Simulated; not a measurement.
Here is a calculation.

Contents of input.yaml:

```yaml
crystal:
  lattice:
    - [0.0, 2.535, 2.535]
    - [2.535, 0.0, 2.535]
    - [2.535, 2.535, 0.0]
  atoms:
    - { symbol: Se, position: [0.75, 0.75, 0.75] }
    - { symbol: Be, position: [0.0, 0.0, 0.0] }
kpoints:
  mp_grid: { grid: [6, 6, 6] }
scf:
  occupations: { method: fermi_dirac, width: 0.05 }
hamiltonian:
  xc: pbe
  pseudopotentials: { kind: all_electron, datasets: crystal }
output:
  forces: true
  stress: true
  eigenvalues: true
```

Potentials or basis: all-electron PAW datasets made for the crystal.

Launch:

```sh
$ dft run input.yaml --threads 1 --pin off --max-ram 3072MiB --backend cpu --events-out ev --progress --plain --runs-dir out
```

(1) What does it give for the pressure?

(2) Estimate the band gap on the k mesh.

Answers

(1) 5.4 GPa.

(2) 2.53 eV, indirect (least direct gap 4.70 eV).

Cost: a run of the PBE single point behind this (2 atoms in its input) took 3.1 s of wall time on one thread of Intel Xeon at 2.7 GHz, with a peak memory of 0.38 GiB. The host was shared with other jobs. The program was a development build.
